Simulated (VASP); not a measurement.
Wanted: the native input for a VASP 6.6.1 run.

```yaml
Task: single point
Functional: PBE
Potentials_or_basis: VASP PAW PBE potentials, release 64 (Lu, Ni, C)
Cutoff: 520 eV
k_mesh: 8 × 8 × 8
Occupations: fermi-dirac, width 0.05 eV
Spin: collinear spin, ferromagnetic start
Starting_moments: "[0.0, 1.0, 0.0, 0.0] μB"
Further_INCAR_settings: ALGO = Normal; EDIFF = 1e-07; NBANDS = 34
```

The structure of LuNiC2 lies in POSCAR:

```
LuNiC2
1.0
    3.4477031900      0.0000000000      0.0000000000
    0.0000000000      2.2283648400      2.9569991500
    0.0000000000     -2.2283648400      2.9569991500
Lu Ni C
1 1 2
Direct
   -0.0045050000      0.9981830000      0.9990280000
    0.4986630000      0.3772810000      0.3989080000
    0.5025970000      0.5418990000      0.8369390000
    0.4905180000      0.8702360000      0.5432200000
```

The cell is a database's computed one.

The cell isn't the ideal one: atoms moved at random, drawn with an rms of 0.05 Å.

The input as run:

INCAR

```
SYSTEM = LuNiC2
  PREC = Accurate
  ENCUT = 520
  EDIFF = 1E-7
  ISMEAR = -1
  SIGMA = 0.05
  LREAL = .False.
  LASPH = .True.
  NELM = 120
  ALGO = Normal
  ISIF = 2
  LWAVE = .False.
  LCHARG = .True.
  ISPIN = 2
  MAGMOM = 0 1 0 0
  LORBIT = 11
  LMAXMIX = 4
  GGA = PE
  LELF = .True.
  LVHAR = .True.
  NBANDS = 34
```

KPOINTS

```
regular mesh
0
Gamma
  8 8 8
  0 0 0
```

Potentials or basis: VASP PAW PBE potentials, release 64 (Lu, Ni, C).

Run with:

```console
$ cat potpaw_PBE.64/Lu/POTCAR potpaw_PBE.64/Ni/POTCAR potpaw_PBE.64/C/POTCAR > POTCAR
$ mpirun -np 1 vasp_std > vasp.out
```

It gave:

```json
{
 "Pressure": "5.8 GPa",
 "Largest force": "2.176 eV/Å",
 "Band gap on the k mesh": "none (metal or under the smearing width)",
 "Net moment": "0.00 μB per cell",
 "Valence electrons inside the program's atomic spheres": "Lu 23.28; Ni 9.81; C 2.46, 2.48"
}
```

Caveat: spin-orbit coupling is left out, which moves the levels of the heavy elements.

Run time: 6.6 min on 1 thread of Intel(R) Xeon(R) 6975P-C (Granite Rapids), with other jobs on the host, peak memory 0.68 GiB.
